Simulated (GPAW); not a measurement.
Crystal: YN.

```xyz
2
Lattice="0.0000 2.4385 2.4385 2.4385 0.0000 2.4385 2.4385 2.4385 0.0000" Properties=species:S:1:pos:R:3 pbc="T T T"
Y     0.0000    0.0000    0.0000
N     2.4385    2.4385    2.4385
```

Program: GPAW 26.7.0. Alike in all runs: no spin polarisation; cell as given.

Problem. Order these runs on this cell by their pressure, lowest first.
A. level PBE; potentials or basis GPAW PAW data sets (gpaw-data 1.2.1), pw; k mesh 9 × 9 × 9; cutoff (eV) 800; smearing gaussian 0.1 eV; maxiter 150
B. level LDA; potentials or basis the program's PAW data sets (release 1.2.1) made for this functional, pw; k mesh 8 × 8 × 8; cutoff (eV) 600; smearing fermi-dirac 0.05 eV; maxiter 120
C. level SOGGA; potentials or basis PAW data sets generated in the run's folder for this functional, pw; k mesh 9 × 9 × 9; cutoff (eV) 800; smearing fermi-dirac 0.05 eV; maxiter 150; k mesh for the Wannier functions 4 × 4 × 4; wannier start orbitals
D. level r2SCAN+D4; potentials or basis GPAW PAW data sets (gpaw-data 1.2.1), pw; k mesh 9 × 9 × 9; cutoff (eV) 800; smearing gaussian 0.01 eV; maxiter 150; k mesh for the DOS 13 × 13 × 13; dos width 0.1 eV
E. level LDA; potentials or basis the program's PAW data sets (release 1.2.1) made for this functional, pw; k mesh 9 × 9 × 9; cutoff (eV) 800; smearing gaussian 0.02 eV; maxiter 150

Solution. B (-11.9 GPa), E (-7.2 GPa), C (-3.4 GPa), D (-0.1 GPa), A (1.7 GPa).

Caveats: the PAW data sets were made with another functional, which shifts forces and pressure a little (some runs); Wannier best start found once (some runs); the cutoff is short for stress and forces, so pressures can be off by a GPa or more (some runs).

Not every run made on this cell is shown here.

Run times: 5 timed runs behind this (inputs of 2 atoms) took 21 s to 3.1 min of wall time each (median 23 s), on one thread of AMD EPYC 7571 or Arm Neoverse V1. Among them: LDA single point (2 runs), 21 to 23 s each; PBE single point, 22 s. Each time covers all that its run computed. The hosts were shared, so the times are rough.
